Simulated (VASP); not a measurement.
TiH, 4 atoms in the cell. The typed cell holds 4 atoms: a = 2.947 Å, b = 2.947 Å, c = 4.568 Å, α = 90.00°, β = 90.00°, γ = 90.00°. The cell comes from a database or a generator and needn't be the stable form of this composition. The cell isn't the ideal one: atoms moved at random, drawn with an rms of 0.05 Å.

| Item | Value |
| --- | --- |
| Program | VASP 6.6.1 |
| Task | single point |
| Functional | PBE |
| Potentials or basis | VASP PAW PBE potentials, release 64 (Ti_sv, H) |
| Cutoff | 520 eV |
| k mesh | 9 × 9 × 6 |
| Occupations | fermi-dirac, width 0.05 eV |
| Spin | no spin polarisation |
| Further INCAR settings | ALGO = Normal; EDIFF = 1e-07; NBANDS = 21 |

Potentials or basis: VASP PAW PBE potentials, release 64 (Ti_sv, H).

The run is started by

```console
$ cat potpaw_PBE.64/Ti_sv/POTCAR potpaw_PBE.64/H/POTCAR > POTCAR
$ mpirun -np 1 vasp_std > vasp.out
```

Hardware: 1 thread of Intel(R) Xeon(R) 6975P-C (Granite Rapids), on a shared host.

Problem. How long does it take, and how much memory?

Solution. Run time: 97 s on 1 thread of Intel(R) Xeon(R) 6975P-C (Granite Rapids) (shared host), peak memory 0.27 GiB. Counts: scf iterations 16, k points 244.
